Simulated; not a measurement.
**ZnS (P6_3mc), one atom moved over a plane**

All numbers below come from an electronic-structure code, DFT r2SCAN, scalar-relativistic, plane waves, PAW. Settings: plane waves to 500 eV, k-mesh 6×6×4 (Γ-centred), Gaussian smearing 0.05 eV. No spin polarisation. Energies are free energies at this smearing, counted from the undisturbed cell; pressure is positive in compression.

Zero of the scan (as given, not relaxed at this level; it stands at 0.1 GPa):

```yaml
crystal:
  lattice:
    - [3.81100, 0.00000, 0.00000]
    - [-1.90550, 3.30042, 0.00000]
    - [0.00000, 0.00000, 6.23400]
  atoms:
    - { symbol: Zn, position: [0.33333, 0.66667, 0.00000] }
    - { symbol: Zn, position: [0.66667, 0.33333, 0.50000] }
    - { symbol: S, position: [0.33333, 0.66667, 0.38500] }
    - { symbol: S, position: [0.66667, 0.33333, 0.88500] }
```

Atom 1 (Zn) is moved by p along (1.000, 0.000, 0.000) and q along (0.000, 0.000, 1.000) (Å), all else fixed. Points are written (p, q).

p was sampled at -0.600, -0.300, 0.000, 0.300, 0.600 and q at -0.600, -0.300, 0.000, 0.300, 0.600.

**Question.** Where on the computed points is the energy highest, and how high?

**Answer.** At (-0.600, -0.600), (0.600, -0.600): 3.64 eV/cell.

**Question.** Away from (0, 0), which computed point is lowest?

**Answer.** (0.000, -0.300): 0.27 eV/cell.

The map, in eV/cell:

```
 p \ q  -0.600  -0.300  0.000  0.300  0.600
-0.600    3.64    2.73   1.57   0.97   1.91
-0.300    1.23    0.78   0.32   0.44   2.24
 0.000    0.61    0.27   0.00   0.32   2.43
 0.300    1.23    0.78   0.32   0.44   2.24
 0.600    3.64    2.73   1.57   0.97   1.91
```

Timing: 15 of the runs behind this (r2SCAN single point; inputs of 4 atoms) needed 9.6 to 65 s of wall time each (median 55 s), on one thread of Arm Neoverse V2 or Intel Xeon at 2.5 GHz (Skylake/Cascade Lake). Launch command: `dft run input.yaml --threads 1 --pin off --max-ram 2560MiB --backend cpu --events-out ev --progress --plain --runs-dir out`. The hosts were shared, so the times are rough. The program was a development build.
